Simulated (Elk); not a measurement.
# Sn (Fd-3m) in Elk: notebook

Runs on Sn. Level: LDA. Tasks: equation of state.

Everything below comes from runs of Elk 11.2.3 (patched build). Logs are shortened: lines on timing, memory, paths and dates and some standing lists are left out, and cuts for length are marked.

## 1. Starting point

The structure is cubic, space group Fd-3m (No. 227). Conventional cell: a = 6.467 Å, b = 6.467 Å, c = 6.467 Å, α = 90.00°, β = 90.00°, γ = 90.00°. Sn (site symmetry -43m) has 4 Sn at 2.80 Å as nearest neighbours.

This isn't the form of Sn at room conditions, which is tetragonal (white tin).

## 2. Equation of state, LDA, 31.77 Å³/atom (volume scaled by 0.94)

File elk.in:

```
tasks
  0

xctype
  3

rgkmax
  10.0

gmaxvr
  20.0

lmaxapw
  10

lmaxo
  8

nrmtscf
  1.5

nxlo
  2

lorbcnd
  .true.

nempty
  8

epspot
  1e-06

epsengy
  1e-05

maxscl
  120

stype
  3

swidth
  0.001837466

tforce
  .true.

sppath
  './'

avec
  0.00000000000 5.98540078133 5.98540078133
  5.98540078133 0.00000000000 5.98540078133
  5.98540078133 5.98540078133 0.00000000000

atoms
  1
  'Sn.in'
  2
  0.7500000000 0.7500000000 0.7500000000   0.000 0.000 0.000
  0.5000000000 0.5000000000 0.5000000000   0.000 0.000 0.000

ngridk
  7 7 7
```

File Sn.in:

```
 'Sn'                                       : spsymb
 'tin'                                      : spname
  -50.0000                                  : spzn
   216395.0922                              : spmass
  0.282843E-06    2.4800    49.2770    600    : rminsp, rmt, rmaxsp, nrmt
  17                                        : nstsp
   1   0   1   2.00000  T                   : nsp, lsp, ksp, occsp, spcore
   2   0   1   2.00000  T
   2   1   1   2.00000  T
   2   1   2   4.00000  T
   3   0   1   2.00000  T
   3   1   1   2.00000  T
   3   1   2   4.00000  T
   3   2   2   4.00000  T
   3   2   3   6.00000  T
   4   0   1   2.00000  T
   4   1   1   2.00000  F
   4   1   2   4.00000  F
   4   2   2   4.00000  F
   4   2   3   6.00000  F
   5   0   1   2.00000  F
   5   1   1   1.00000  F
   5   1   2   1.00000  F
   1                                        : apword
    0.1500   0  F                           : apwe0, apwdm, apwve
   0                                        : nlx
   5                                        : nlorb
   0   2                                    : lorbl, lorbord
    0.1500   0  F                           : lorbe0, lorbdm, lorbve
    0.1500   1  F
   1   2                                    : lorbl, lorbord
    0.1500   0  F                           : lorbe0, lorbdm, lorbve
    0.1500   1  F
   2   2                                    : lorbl, lorbord
    0.1500   0  F                           : lorbe0, lorbdm, lorbve
    0.1500   1  F
   1   2                                    : lorbl, lorbord
    0.1500   0  F                           : lorbe0, lorbdm, lorbve
   -3.1993   0  T
   2   2                                    : lorbl, lorbord
    0.1500   0  F                           : lorbe0, lorbdm, lorbve
   -0.9327   0  T
```

Potentials or basis: APW+lo converged.

The run is started by

```console
$ OMP_NUM_THREADS=2 elk
```

INFO.OUT:

```text
┌─────────────────────────┐
│ Elk code version 11.2.3 │
└─────────────────────────┘

All units are atomic (Hartree, Bohr, etc.)

┌─────────────────────────────────────────────────┐
│ Ground-state run starting from atomic densities │
└─────────────────────────────────────────────────┘

Lattice vectors :
   0.000000000       5.985400781       5.985400781
   5.985400781       0.000000000       5.985400781
   5.985400781       5.985400781       0.000000000

Reciprocal lattice vectors :
 -0.5248759053      0.5248759053      0.5248759053
  0.5248759053     -0.5248759053      0.5248759053
  0.5248759053      0.5248759053     -0.5248759053

Unit cell volume      :    428.8542355
Brillouin zone volume :   0.5784021537

Muffin-tin inner radius fraction :   0.1000000000E-01

Nuclei treated as point charges

Species : 1 (Sn)
 parameters loaded from : Sn.in
 name : tin
 nuclear charge    :   -50.00000000
 electronic charge :    50.00000000
 atomic mass :    216395.0922
 muffin-tin radius :    2.480000000
 number of radial points in muffin-tin :    897
 inner part over the whole radius :   0.9949057750E-02
 number on inner part of muffin-tin    :    645
 approximate nuclear radius :   0.8828114845E-04
 number of mesh points to nuclear radius :    337
 atomic positions (lattice), magnetic fields (Cartesian) :
  1 :   0.12500000  0.12500000  0.12500000    0.00000000  0.00000000  0.00000000
  2 :  -0.12500000 -0.12500000 -0.12500000    0.00000000  0.00000000  0.00000000

Total number of atoms per unit cell :    2
Total muffin-tin volume :    127.7831670
 ratio of muffin-tin to unit cell volume :   0.2979641015

Spin treatment :
 spin-unpolarised

Number of Bravais lattice symmetries :   48
Number of crystal symmetries         :   48
Crystal has inversion symmetry
Real symmetric eigensolver will be used

k-point grid :      7     7     7
k-point offset :    0.000000000       0.000000000       0.000000000
k-point set is reduced with full crystal symmetry group
Total number of k-points :       20

Muffin-tin radius times maximum |G+k| :    10.00000000
 using average radius
Maximum |G+k| for APW functions       :    4.032258065
Maximum (1/2)|G+k|²                   :    8.129552549
Maximum |G| for potential and density :    20.00000000
Constant for pseudocharge density :   12
[... 65 lines left out ...]
 total energy                :     -12347.969947478
[... 9 lines left out ...]
Charges :
 core                        :    60.00000000
 valence                     :    40.00000000
 interstitial                :    3.956623420
 muffin-tins (core leakage)
  species : 1 (Sn)
   atom 1                    :    48.02168829     (  0.1436173568E-03)
   atom 2                    :    48.02168829     (  0.1436173568E-03)
 total in muffin-tins        :    96.04337658
 total calculated charge     :    99.99977968
 total charge                :    100.0000000
 error                       :   0.2203183033E-03

┌─────────────────┐
│ Loop number : 2 │
└─────────────────┘

Energies :
 Fermi                       :     0.97736484234537E-01
 sum of occupied eigenvalues :     -7467.4215912181
 electron kinetic            :      12993.012132870
 core electron kinetic       :      12517.637351264
 Coulomb                     :     -25021.111265861
 Coulomb potential           :     -20029.970658834
 nuclear-nuclear             :     -1124.9869141897
 electron-nuclear            :     -27782.816216417
 Madelung                    :     -15006.125936444
 xc potential                :     -430.46306525367
 exchange                    :     -310.33502849264
 correlation                 :     -9.5786161629726
 electron entropic           :    -0.44580441289942E-04
 total energy                :     -12348.012822228
[... 9 lines left out ...]
Charges :
 core                        :    60.00000000
 valence                     :    40.00000000
 interstitial                :    3.956985760
 muffin-tins (core leakage)
  species : 1 (Sn)
   atom 1                    :    48.02150712     (  0.1435583977E-03)
   atom 2                    :    48.02150712     (  0.1435583977E-03)
 total in muffin-tins        :    96.04301424
 total calculated charge     :    99.99977966
 total charge                :    100.0000000
 error                       :   0.2203401843E-03

RMS change in Kohn-Sham potential (target) :   0.4142376233E-01 (  0.1000000000E-05)
Absolute change in total energy (target)   :   0.4287474936E-01 (  0.1000000000E-04)

[... 12 loops left out; their totals and residuals stand in TOTENERGY.OUT and RMSDVS.OUT ...]

┌──────────────────┐
│ Loop number : 15 │
└──────────────────┘

Energies :
 Fermi                       :     0.19650844379488
 sum of occupied eigenvalues :     -7459.1918243192
 electron kinetic            :      12995.561497459
 core electron kinetic       :      12518.489764696
 Coulomb                     :     -25023.111851272
 Coulomb potential           :     -20030.402848599
 nuclear-nuclear             :     -1124.9869141897
 electron-nuclear            :     -27786.534055407
 Madelung                    :     -15007.910426972
 xc potential                :     -424.35047317835
 exchange                    :     -310.41052636812
 correlation                 :     -9.5794744732117
 electron entropic           :    -0.60670490110955E-04
 total energy                :     -12347.540415325
[... 9 lines left out ...]
Charges :
 core                        :    60.00000000
 valence                     :    40.00000000
 interstitial                :    3.997486386
 muffin-tins (core leakage)
  species : 1 (Sn)
   atom 1                    :    48.00125681     (  0.1393126694E-03)
   atom 2                    :    48.00125681     (  0.1393126694E-03)
 total in muffin-tins        :    96.00251361
 total calculated charge     :    99.99977659
 total charge                :    100.0000000
 error                       :   0.2234062184E-03

RMS change in Kohn-Sham potential (target) :   0.3133777270E-08 (  0.1000000000E-05)
Absolute change in total energy (target)   :   0.8289556718E-05 (  0.1000000000E-04)

Convergence targets achieved

┌──────────────────┐
│ Loop number : 16 │
└──────────────────┘

Energies :
 Fermi                       :     0.19650844443564
 sum of occupied eigenvalues :     -7459.1918242526
 electron kinetic            :      12995.561497429
 core electron kinetic       :      12518.489764668
 Coulomb                     :     -25023.111851249
 Coulomb potential           :     -20030.402848622
 nuclear-nuclear             :     -1124.9869141897
 electron-nuclear            :     -27786.534055360
 Madelung                    :     -15007.910426939
 xc potential                :     -424.35047305975
 exchange                    :     -310.41052636767
 correlation                 :     -9.5794744731836
 electron entropic           :    -0.60670490207109E-04
 total energy                :     -12347.540415332
[... 9 lines left out ...]
Charges :
 core                        :    60.00000000
 valence                     :    40.00000000
 interstitial                :    3.997486390
 muffin-tins (core leakage)
  species : 1 (Sn)
   atom 1                    :    48.00125680     (  0.1393126692E-03)
   atom 2                    :    48.00125680     (  0.1393126692E-03)
 total in muffin-tins        :    96.00251361
 total calculated charge     :    99.99977659
 total charge                :    100.0000000
 error                       :   0.2234062190E-03

┌──────────────────────────────┐
│ Self-consistent loop stopped │
└──────────────────────────────┘

Warning : core states of species 1 leak from the muffin-tin :   0.1393126692E-03

Wrote STATE.OUT

Forces :
 species :    1 (Sn)
  atom :    1
   Hellmann-Feynman          :    -0.00000000    0.00000000    0.00000000
   IBS                       :     0.00000000   -0.00000000   -0.00000000
   total force               :     0.00000000    0.00000000    0.00000000
   total magnitude           :     0.00000000
  atom :    2
   Hellmann-Feynman          :     0.00000000    0.00000000    0.00000000
   IBS                       :    -0.00000000   -0.00000000   -0.00000000
   total force               :    -0.00000000   -0.00000000   -0.00000000
   total magnitude           :     0.00000000
```

stdout:

```text
┌─────────────────────────────────┐
│ Elk code version 11.2.3 started │
└─────────────────────────────────┘

┌──────────────────┐
│ Current task : 0 │
└──────────────────┘

Info(findsymcrys): atomic basis shift (lattice) :
  0.3750000000      0.3750000000      0.3750000000
See GEOMETRY.OUT for new atomic positions

┌──────────────────┐
│ Elk code stopped │
└──────────────────┘
```

Run time: 34 s. Hardware: 2 threads of Arm Neoverse V2, shared host; peak memory 0.24 GiB.

Results:

```
Free energy                          : -335993.6914 eV
Band gap on the k mesh               : none (metal or under the smearing width)
Density of states at the Fermi level : 0.20 states/eV per cell
```

Caveat: some core charge leaks from the spheres.

## 3. Equation of state, LDA, 32.45 Å³/atom (volume scaled by 0.96)

elk.in: that of step 2 with these lines changed.

```diff
@@ -52,5 +52,5 @@
 avec
-  0.00000000000 5.98540078133 5.98540078133
-  5.98540078133 0.00000000000 5.98540078133
-  5.98540078133 5.98540078133 0.00000000000
+  0.00000000000 6.02755287979 6.02755287979
+  6.02755287979 0.00000000000 6.02755287979
+  6.02755287979 6.02755287979 0.00000000000
```

Sn.in is that of step 2.

Potentials or basis: APW+lo converged.

The run is started by

```console
$ OMP_NUM_THREADS=2 elk
```

Run time: 36 s. Hardware: 2 threads of Arm Neoverse V2, shared host; peak memory 0.24 GiB.

It converged, with:

* Free energy: -335993.7154 eV
* Band gap on the k mesh: none (metal or under the smearing width)
* Density of states at the Fermi level: 0.21 states/eV per cell

Caveat: some core charge leaks from the spheres.

## 4. Equation of state, LDA, 33.13 Å³/atom (volume scaled by 0.98)

elk.in: that of step 3 with these lines changed.

```diff
@@ -52,5 +52,5 @@
 avec
-  0.00000000000 6.02755287979 6.02755287979
-  6.02755287979 0.00000000000 6.02755287979
-  6.02755287979 6.02755287979 0.00000000000
+  0.00000000000 6.06912352371 6.06912352371
+  6.06912352371 0.00000000000 6.06912352371
+  6.06912352371 6.06912352371 0.00000000000
```

Sn.in is that of step 3.

The run is started by

```console
$ OMP_NUM_THREADS=2 elk
```

Wall time 36 s (2 threads of Arm Neoverse V2, shared host); peak memory 0.25 GiB.

The run converged. Its results:

```
Free energy                          : -335993.7296 eV
Band gap on the k mesh               : none (metal or under the smearing width)
Density of states at the Fermi level : 0.24 states/eV per cell
```

Caveat: some core charge leaks from the spheres.

## 5. Equation of state, LDA, 33.80 Å³/atom

elk.in: that of step 4 with these lines changed.

```diff
@@ -52,5 +52,5 @@
 avec
-  0.00000000000 6.06912352371 6.06912352371
-  6.06912352371 0.00000000000 6.06912352371
-  6.06912352371 6.06912352371 0.00000000000
+  0.00000000000 6.11013235903 6.11013235903
+  6.11013235903 0.00000000000 6.11013235903
+  6.11013235903 6.11013235903 0.00000000000
```

Sn.in is that of step 4.

The run is started by

```console
$ OMP_NUM_THREADS=2 elk
```

It took 37 s on 2 threads of Arm Neoverse V2, shared host; peak memory 0.25 GiB.

Results (log left out):

```yaml
Free_energy: -335993.7350 eV
Band_gap_on_the_k_mesh: none (metal or under the smearing width)
Density_of_states_at_the_Fermi_level: 0.29 states/eV per cell
```

Caveat: some core charge leaks from the spheres.

## 6. Equation of state, LDA, 34.48 Å³/atom (volume scaled by 1.02)

elk.in: that of step 5 with these lines changed.

```diff
@@ -52,5 +52,5 @@
 avec
-  0.00000000000 6.11013235903 6.11013235903
-  6.11013235903 0.00000000000 6.11013235903
-  6.11013235903 6.11013235903 0.00000000000
+  0.00000000000 6.15059799107 6.15059799107
+  6.15059799107 0.00000000000 6.15059799107
+  6.15059799107 6.15059799107 0.00000000000
```

Sn.in is that of step 5.

Potentials or basis: APW+lo converged.

The run is started by

```console
$ OMP_NUM_THREADS=2 elk
```

It took 38 s on 2 threads of Arm Neoverse V2, shared host; peak memory 0.25 GiB.

The run converged. Its results:

* Free energy: -335993.7329 eV
* Band gap on the k mesh: none (metal or under the smearing width)
* Density of states at the Fermi level: 0.37 states/eV per cell

Caveat: some core charge leaks from the spheres.

## 7. Equation of state, LDA, 35.16 Å³/atom (volume scaled by 1.04)

elk.in: that of step 6 with these lines changed.

```diff
@@ -52,5 +52,5 @@
 avec
-  0.00000000000 6.15059799107 6.15059799107
-  6.15059799107 0.00000000000 6.15059799107
-  6.15059799107 6.15059799107 0.00000000000
+  0.00000000000 6.19053805815 6.19053805815
+  6.19053805815 0.00000000000 6.19053805815
+  6.19053805815 6.19053805815 0.00000000000
```

Sn.in is that of step 6.

The run is started by

```console
$ OMP_NUM_THREADS=2 elk
```

It took 39 s on 2 threads of Arm Neoverse V2, shared host; peak memory 0.25 GiB.

The run converged. Its results:

| Item | Value |
| --- | --- |
| Free energy | -335993.7239 eV |
| Band gap on the k mesh | none (metal or under the smearing width) |
| Density of states at the Fermi level | 0.46 states/eV per cell |

Caveat: some core charge leaks from the spheres.

## 8. Equation of state, LDA, 35.83 Å³/atom (volume scaled by 1.06)

elk.in: that of step 7 with these lines changed.

```diff
@@ -52,5 +52,5 @@
 avec
-  0.00000000000 6.19053805815 6.19053805815
-  6.19053805815 0.00000000000 6.19053805815
-  6.19053805815 6.19053805815 0.00000000000
+  0.00000000000 6.22996930003 6.22996930003
+  6.22996930003 0.00000000000 6.22996930003
+  6.22996930003 6.22996930003 0.00000000000
```

Sn.in is that of step 7.

The run is started by

```console
$ OMP_NUM_THREADS=2 elk
```

It took 40 s on 2 threads of Arm Neoverse V2, shared host; peak memory 0.27 GiB.

It converged, with:

```
Free energy                          : -335993.7090 eV
Band gap on the k mesh               : none (metal or under the smearing width)
Density of states at the Fermi level : 0.53 states/eV per cell
```

Caveat: some core charge leaks from the spheres.

## 9. Equation of state, LDA

Potentials or basis: APW+lo converged.

This step only gathers the single runs of the series.

Results:

| Item | Value |
| --- | --- |
| Equilibrium volume | 33.94 Å³/atom |
| Bulk modulus | 44 GPa |
| Pressure derivative of the bulk modulus | 5.2 |

Energy against volume, from the lowest point:
```
volume (Å³/atom)  energy (meV/atom)
          31.775              21.80
          32.451               9.83
          33.127               2.72
          33.803               0.00
          34.479               1.05
          35.155               5.59
          35.831              13.01
```
